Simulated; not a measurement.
Runs of the program on YSi. Symmetry: Cmcm, No. 63, orthorhombic system. Conventional cell: a = 4.287 Å, b = 10.568 Å, c = 3.834 Å, α = 90.00°, β = 90.00°, γ = 90.00°. Y (site symmetry m2m) is surrounded by 7 Si at 2.96 to 3.13 Å. Si (site symmetry m2m) has 2 Si at 2.49 Å as nearest neighbours. The cell is a database's computed one.

| task | level | spin | U | cell | k mesh | cutoff (eV) | atoms under strain | points for each segment of the path | hubbard projectors | double counting | gap on the mesh (eV) | pressure (GPa) | relaxed volume (Å³/atom) | largest force (eV/Å) |
| --- | --- | --- | --- | --- | --- | --- | --- | --- | --- | --- | --- | --- | --- | --- |
| elastic constants | r2SCAN | off | - | as given | 6 × 6 × 6 | 500 | relaxed | - | - | - | none | 0.2 | - | - |
| density of states | LDA | off | - | as given | 7 × 7 × 7 | 420 | - | - | - | - | none | -4.8 | - | (b) |
| relaxation of cell and atoms | r2SCAN | off | - | relaxed | 7 × 7 × 7 | 500 | - | - | - | - | none | 0.0 | (a) | - |
| band structure | r2SCAN | SOC, no magnetisation | - | as given | 7 × 7 × 7 | 500 | - | 14 | - | - | none | 0.1 | - | 0.04 |
| relaxation of cell and atoms | LDA+U | off | Y d U = 6.2 eV | relaxed | 7 × 7 × 7 | 420 | - | - | ortho-atomic (the default) | fll (the default) | - | 0.0 | 22.87 | - |

Alike in all rows: potentials or basis built-in PAW; smearing fermi-dirac 0.05 eV.

Problem. Estimate the missing entries.

Solution. (a) 21.74; (b) 0.10.

Caveats: the PAW data sets come from PBE, with cores solved anew for the run's functional, which leaves a small shift of forces and pressure; the plane-wave basis is chosen anew once the cell has moved, so the energies of steps on either side of that aren't comparable (some runs); elastic constants of metals need much finer meshes, so these are rough (some runs); the U is typed as a test and isn't derived for this compound (some runs).

A k mesh can miss the band edges, and rows without SOC leave out spin-orbit coupling on Y.

A gap of «none» marks a metal or a gap under the smearing width.

Runs at the PBE level aren't shown here.

Time and hardware: 5 timed runs behind this (inputs of 4 atoms) took 23 s to 11 min of wall time each (median 96 s), on 2 threads of AMD EPYC (Zen 3) or Intel Xeon at 2.5 GHz (Skylake/Cascade Lake). Of these: LDA+U cell relaxation, 66 s; r2SCAN cell relaxation, 96 s; r2SCAN band structure with spin-orbit coupling, 3.5 min; r2SCAN elastic-constant run, 11 min. Launch command: `dft run input.yaml --threads 2 --pin off --max-ram 5120MiB --backend cpu --events-out ev --progress --plain --runs-dir out`. This isn't a like-for-like benchmark. The hosts were shared with other jobs. The program was a development build.
